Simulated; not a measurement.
Write the native input for the program that does the following.

```yaml
Task: single point
Functional: PBE
Potentials_or_basis: built-in PAW
Cutoff: "420 eV (not typed: the program's choice for these potentials)"
k_mesh: 8 × 8 × 6
Occupations: fermi-dirac, width 0.05 eV
Spin: no spin polarisation
```

Al3Cu2:

```
CELL_PARAMETERS angstrom
4.09195 0.00000 0.00000
-2.04598 3.54373 0.00000
0.00000 0.00000 4.99278
ATOMIC_POSITIONS crystal
Cu 0.66979 0.33182 0.16768
Cu 0.32861 0.66354 0.84105
Al 0.65997 0.32290 0.65487
Al 0.34223 0.66332 0.35039
Al 0.01813 0.00495 0.99980
```

The cell comes from a database or a generator and needn't be the stable form of this composition.

The cell isn't the ideal one: atoms moved at random, drawn with an rms of 0.05 Å.

One way to write it, as run:

input.yaml

```yaml
crystal:
  lattice:
    - [4.0919516368, 0.0, 0.0]
    - [-2.0459758184, 3.5437340685, 0.0]
    - [0.0, 0.0, 4.9927787]
  atoms:
    - { symbol: Cu, position: [0.669786, 0.33182, 0.167677] }
    - { symbol: Cu, position: [0.328612, 0.663543, 0.841052] }
    - { symbol: Al, position: [0.659973, 0.322899, 0.65487] }
    - { symbol: Al, position: [0.342228, 0.663317, 0.350388] }
    - { symbol: Al, position: [0.018126, 0.004946, -0.000201] }
hamiltonian:
  xc: pbe
  pseudopotentials: { kind: paw }
kpoints:
  mp_grid: { grid: [8, 8, 6] }
scf:
  occupations: { method: fermi_dirac, width: 0.05 }
output:
  forces: true
  stress: true
  eigenvalues: true
```

Potentials or basis: built-in PAW.

Launch:

```bash
$ dft run input.yaml --threads 2 --pin off --max-ram 5120MiB --backend cpu --events-out ev --progress --plain --runs-dir out
```

Results of the run:

```yaml
Pressure: 4.1 GPa
Largest_force: 0.599 eV/Å
Band_gap_on_the_k_mesh: none (metal or under the smearing width)
```

It took 12 s on 2 threads of Intel(R) Xeon(R) 6975P-C (Granite Rapids) (shared host), peak memory 0.62 GiB.
